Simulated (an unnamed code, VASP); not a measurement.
Given: the input of a run of the unnamed code on CdO2.

The input input.yaml:

```yaml
crystal:
  lattice:
    - [3.4052662036, 0.0, 0.0]
    - [-1.7026331018, 2.9490470388, 0.0]
    - [0.0, 0.0, 4.0633976275]
  atoms:
    - { symbol: Cd, position: [0.0, 0.0, 0.0] }
    - { symbol: O, position: [0.3333333333, 0.6666666667, 0.244219] }
    - { symbol: O, position: [0.6666666667, 0.3333333333, 0.755781] }
hamiltonian:
  xc: pbe
  pseudopotentials: { kind: paw }
kpoints:
  mp_grid: { grid: [9, 9, 7] }
scf:
  occupations: { method: fermi_dirac, width: 0.05 }
output:
  forces: true
  stress: true
  eigenvalues: true
```

Potentials or basis: unnamed-code PAW.

The run is started by

```bash
$ dft run input.yaml --threads 2 --pin off --max-ram 5120MiB --backend cpu --events-out ev --progress --plain --runs-dir out
```

Q: Set up the same calculation for VASP 6.6.1. Potentials there: VASP PAW PBE potentials, release 64 (Cd, O).

A: As run (the cutoff follows the program's own potentials):

File INCAR:

```
SYSTEM = CdO2
PREC     = Accurate       ! precision mode
ENCUT    = 520            ! plane-wave cutoff, eV
EDIFF    = 1E-7           ! SCF threshold, eV
ISMEAR   = -1             ! smearing method
SIGMA    = 0.05           ! smearing width, eV
LREAL    = .False.        ! projectors in reciprocal space
LASPH    = .True.         ! aspherical terms in the spheres
NELM     = 60             ! most SCF steps
ALGO     = Normal         ! electronic algorithm
ISIF     = 2              ! what is computed and relaxed
LWAVE    = .False.        ! write WAVECAR
LCHARG   = .False.        ! write CHGCAR
GGA      = PE             ! functional
NBANDS   = 19             ! bands
```

Contents of KPOINTS:

```
Automatic mesh
0
Gamma
  9 9 7
  0 0 0
```

POSCAR

```
CdO2
1.0
    3.4052662036      0.0000000000      0.0000000000
   -1.7026331018      2.9490470388      0.0000000000
    0.0000000000      0.0000000000      4.0633976275
Cd O
1 2
Direct
    0.0000000000      0.0000000000      0.0000000000
    0.3333333333      0.6666666667      0.2442190000
    0.6666666667      0.3333333333      0.7557810000
```

Potentials or basis: VASP PAW PBE potentials, release 64 (Cd, O).

Launch:

```bash
$ cat potpaw_PBE.64/Cd/POTCAR potpaw_PBE.64/O/POTCAR > POTCAR
$ mpirun -np 1 vasp_std > vasp.out
```

Both were run:

|  | VASP | unnamed code | unnamed code less VASP |
| --- | --- | --- | --- |
| gap on the k mesh at the Fermi level (eV) | none | none | - |
| pressure (GPa) | 1.4 | -0.3 | -1.75 |
| largest component of the traceless stress (GPa) | 2.62 | 1.74 | -0.879 |
| rms of the force components (eV/Å) | 0.183 | 0.116 | -0.0669 |

Atom by atom the forces differ by 0.067 eV/Å (rms over components). A gap of «none» marks a metal or a gap that the smearing closes. The two sets of potentials don't hold the same shells in valence.

Caveats: the pressure holds a Pulay correction of +0.6 GPa for the finite cutoff (unnamed code).

How long it took:

- unnamed code: 1.7 s of wall time on 2 threads of an Arm Neoverse V1, started by `dft run input.yaml --threads 2 --pin off --max-ram 5120MiB --backend cpu --events-out ev --progress --plain --runs-dir out`.

Each time is that of a single run on a host shared with other jobs, which can slow it. A run may also have computed things that aren't shown. The unnamed code was a development build. These times show the scale of the cost.
